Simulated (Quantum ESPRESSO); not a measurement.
# CeO2 under changes of volume

One of the cells (13.175 Å³/atom); the others are scaled copies at fixed shape and fractional positions:

```xyz
3
Lattice="0.0000 2.7037 2.7037 2.7037 0.0000 2.7037 2.7037 2.7037 0.0000" Properties=species:S:1:pos:R:3 pbc="T T T"
Ce    0.0000    0.0000    0.0000
O     4.0555    4.0555    4.0555
O     1.3518    1.3518    1.3518
```

| Property | Result |
| --- | --- |
| Program | Quantum ESPRESSO 7.5 |
| Functional | LDA |
| Potentials or basis | SSSP 1.3 efficiency PBE |
| Cutoff | 748 eV |
| Density cutoff | 5987 eV |
| k mesh | 9 × 9 × 9 |
| Occupations | fermi-dirac, width 0.05 eV |
| Spin | collinear spin, ferromagnetic start |
| Starting moments | [1.0, 0.0, 0.0] μB |

```csv
volume (Å³/atom),energy over the lowest point (meV/atom),pressure (GPa),gap on the mesh (eV)
12.385,13.93,8.9,2.18
12.648,3.14,4.0,2.12
12.912,0.00,-0.4,2.06
13.175,?,?,?
13.439,13.58,-7.9,1.94
13.702,28.95,-11.0,1.89
13.966,49.20,-13.8,1.83
```

Question: What does the run at 13.175 Å³/atom give?

Answer: Energy over the lowest point 3.74 meV/atom; pressure -4.3 GPa; gap on the mesh 2.00 eV.

Worked out: A Birch-Murnaghan fit of order 3 (a polynomial in V^(-2/3)) to the other rows has its minimum at 12.90 Å³/atom with B0 = V·E''(V) = 205 GPa and B' = 4.5. It gives 3.72 meV/atom at 13.175 Å³/atom, against the run's 3.74, and -dE/dV = -4.2 GPa, against -4.3. A straight line through the other rows of the gap, of slope -2.91 eV per unit of ln V, gives 2.00 eV, against the run's 2.00.

Energies are extrapolated to zero smearing.

Caveats: the potentials were made for another functional, which shifts forces and pressure; the magnetic or orbital state may not be the lowest; spin-orbit coupling is left out, which moves the levels of the heavy elements; an odd mesh through Γ misses points on the zone boundary, where band edges often lie; without U or exact exchange the f levels are misplaced, which can shift volumes.

Run times: 7 timed runs behind this (LDA single point; inputs of 3 atoms) took 74 s to 2.8 min of wall time each (median 1.8 min), on one thread of Intel Xeon Platinum 8488C (Sapphire Rapids). Launch command: `OMP_NUM_THREADS=1 pw.x -in pw.in > pw.out`. The hosts were shared with other jobs, which can slow a run.
